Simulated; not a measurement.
A plane-wave DFT run (scalar-relativistic PAW potentials unless the input names others): input and command.

```yaml
crystal:
  lattice:
    - [4.1681106533, 0.0, 0.0]
    - [-2.0840553266, 3.6096897115, 0.0]
    - [0.0, 0.0, 6.83999007]
  atoms:
    - { symbol: In, position: [0.6666666667, 0.3333333333, 0.50019625] }
    - { symbol: In, position: [0.3333333333, 0.6666666667, 0.00019625] }
    - { symbol: P, position: [0.6666666667, 0.3333333333, 0.87480475] }
    - { symbol: P, position: [0.3333333333, 0.6666666667, 0.37480475] }
basis:
  ecutwfc: 420
  ecutrho_ratio: 1
kpoints:
  mp_grid: { grid: [12, 12, 6] }
hamiltonian:
  xc: lda
scf:
  occupations: { method: gaussian, width: 0.05 }
  max_iter: 60
output:
  forces: true
  eigenvalues: true
  stress: true
```

```bash
dft run input.yaml --threads 1 --pin off --max-ram 2560MiB --backend cpu --events-out ev --progress --plain --runs-dir out
```

Abridged log:
```
Basis set: ecut = 420 eV, 1985 PW (Γ)
Bands: 22, of which v1, the nominal top of the filled ones, is band 18 counted from 1 (17 counted from 0)
Symmetry: 12 space group operations
k-points: 76 of 864 (time reversal used)
SCF iter   1: F=—  HF=-12367.048690 eV  |F-HF|=—  |Δ(HF+E_count)|=         —  Δρ=8.18e-3  dr2=7.24e-2  ethr=1.77e-3  ⟨swp⟩=7.1  Hψ=8801  notcnv=0
SCF iter   2: F=—  HF=-12367.027990 eV  |F-HF|=—  |Δ(HF+E_count)|=   2.07e-2  Δρ=3.52e-3  dr2=1.28e-2  ethr=2.01e-4  ⟨swp⟩=2.1  Hψ=2871  notcnv=0
SCF iter   3: F=—  HF=-12367.024274 eV  |F-HF|=—  |Δ(HF+E_count)|=   3.72e-3  Δρ=6.10e-4  dr2=3.91e-4  ethr=3.55e-5  ⟨swp⟩=3.0  Hψ=3140  notcnv=0
SCF iter   4: F=—  HF=-12367.024261 eV  |F-HF|=—  |Δ(HF+E_count)|=   1.30e-5  Δρ=1.13e-4  dr2=2.17e-5  ethr=1.09e-6  ⟨swp⟩=2.6  Hψ=2421  notcnv=0
SCF iter   5: F=—  HF=-12367.024260 eV  |F-HF|=—  |Δ(HF+E_count)|=   9.37e-7  Δρ=4.65e-5  dr2=2.79e-6  ethr=6.02e-8  ⟨swp⟩=2.0  Hψ=3083  notcnv=0
SCF iter   6: F=—  HF=-12367.024261 eV  |F-HF|=—  |Δ(HF+E_count)|=   7.58e-7  Δρ=9.50e-6  dr2=1.37e-7  ethr=7.75e-9  ⟨swp⟩=3.0  Hψ=3163  notcnv=0
SCF iter   7: F=-12367.024261 eV  HF=-12367.024261 eV  |F-HF|=6.88e-10  |Δ(HF+E_count)|=   4.27e-8  Δρ=1.95e-6  dr2=5.56e-9  ethr=2.78e-10  ⟨swp⟩=6.1  Hψ=6850  notcnv=0
SCF 1 converged in 7 iterations: F = -12367.024261 eV  dr2 = 5.56e-9
SCF converged after 7 iterations
Free energy (F): -12367.024261 eV
Harris-Foulkes:  -12367.024261 eV  (|F-HF|=6.88e-10)
Internal energy: -12367.024261 eV  (E = F + TS)
E sigma→0 (E₀):  -12367.024261 eV
Fermi energy:    6.724947 eV
--- Forces (eV/Å), atoms counted from 1 ---
  atom   1  In     0.00000000     0.00000000    -0.01066080
  atom   2  In     0.00000000     0.00000000    -0.01066080
  atom   3  P      0.00000000     0.00000000     0.01062254
  atom   4  P      0.00000000     0.00000000     0.01062254
--- Stress (GPa, compression-positive) ---
       -3.046363       0.000000       0.000000
        0.000000      -3.046363       0.000000
        0.000000       0.000000      -2.944158
  P = ⅓ Tr σ = -3.0123 GPa (-30.123 kbar)
```

Question: What should be changed?

Answer: The fault is a density cutoff too low for products of the waves, which reach up to 4 times the waves' cutoff (basis.ecutrho_ratio: not typed → 1, the first being the value of the sound run). Setting it back cures it. The log, from which this was withheld above, says: «Warning: basis.ecutrho_ratio = 1 (ecutrho = 420 eV) is below the records' recommended 1680 eV» «settings of this run that can trade accuracy for cost: basis.ecutrho_ratio < 4. Do not mix this run's numbers with those of runs without the same settings; the input reference describes each key» The run converged all the same, with an energy at zero smearing 6.40 meV/atom above the reference's, pressure -3.01 GPa, largest force 0.011 eV/Å, gap on the mesh 0.43 eV, so convergence alone doesn't show that an input is right. A reference run from the same start on usual settings converged with pressure -2.60 GPa, largest force 0.007 eV/Å, gap on the mesh 0.42 eV.

It took 25 s on 1 thread of Intel(R) Xeon(R) Processor @ 2.50GHz (Skylake/Cascade Lake), with other jobs on the host, peak memory 0.39 GiB.